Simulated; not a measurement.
Write the native input for the program that does the following.

```
Task                  : relaxation of cell and atoms
Functional            : PBEsol
Potentials or basis   : built-in PAW
Cutoff                : 420 eV (not typed: the program's choice for these potentials)
k mesh                : 6 × 6 × 6
Occupations           : fermi-dirac, width 0.05 eV
Spin                  : no spin polarisation
Target pressure       : 30 GPa
Target pressure (GPa) : 30
```

The system is Ca3PbO.

```
CELL_PARAMETERS angstrom
4.84700 0.00000 0.00000
0.00000 4.84700 0.00000
0.00000 0.00000 4.84700
ATOMIC_POSITIONS crystal
Pb 0.00000 0.00000 0.00000
Ca 0.50000 0.50000 0.00000
Ca 0.50000 0.00000 0.50000
Ca 0.00000 0.50000 0.50000
O 0.50000 0.50000 0.50000
```

One way to write it, as run:

input.yaml

```yaml
crystal:
  lattice:
    - [4.847, 0.0, 0.0]
    - [0.0, 4.847, 0.0]
    - [0.0, 0.0, 4.847]
  atoms:
    - { symbol: Pb, position: [0.0, 0.0, 0.0] }
    - { symbol: Ca, position: [0.5, 0.5, 0.0] }
    - { symbol: Ca, position: [0.5, 0.0, 0.5] }
    - { symbol: Ca, position: [0.0, 0.5, 0.5] }
    - { symbol: O, position: [0.5, 0.5, 0.5] }
hamiltonian:
  xc: pbesol
  pseudopotentials: { kind: paw }
kpoints:
  mp_grid: { grid: [6, 6, 6] }
scf:
  occupations: { method: fermi_dirac, width: 0.05 }
output:
  forces: true
  stress: true
  eigenvalues: true
relax:
  f_tol: 0.01
  max_steps: 40
  cell: { stress_tol: 0.05, p_target: 30.0 }
```

Potentials or basis: built-in PAW.

Command:

```console
$ dft run input.yaml --threads 2 --pin off --max-ram 5632MiB --backend cpu --events-out ev --progress --plain --runs-dir out
```

Results of the run:

```
Relaxed volume                                         : 16.64 Å³/atom
Relaxed cell                                           : a = 4.365 Å, b = 4.365 Å, c = 4.365 Å, α = 90.00°, β = 90.00°, γ = 90.00°
Space group after relaxing (to 0.05 Å)                 : Pm-3m (No. 221)
Energy change on relaxing (the enthalpy is what falls) : +393.8 meV/atom
Ionic steps                                            : 8
Pressure after relaxing                                : 30.0 GPa
Band gap on the k mesh                                 : none (metal or under the smearing width)
```

Caveat: the volume moved by over 15 %; the plane-wave basis is chosen anew once the cell has moved, so the energies of steps on either side of that aren't comparable; the PAW data sets come from PBE, with cores solved anew for the run's functional, which leaves a small shift of forces and pressure.

Wall time 17 s on 2 threads of Arm Neoverse V2 (shared host), peak memory 0.41 GiB.
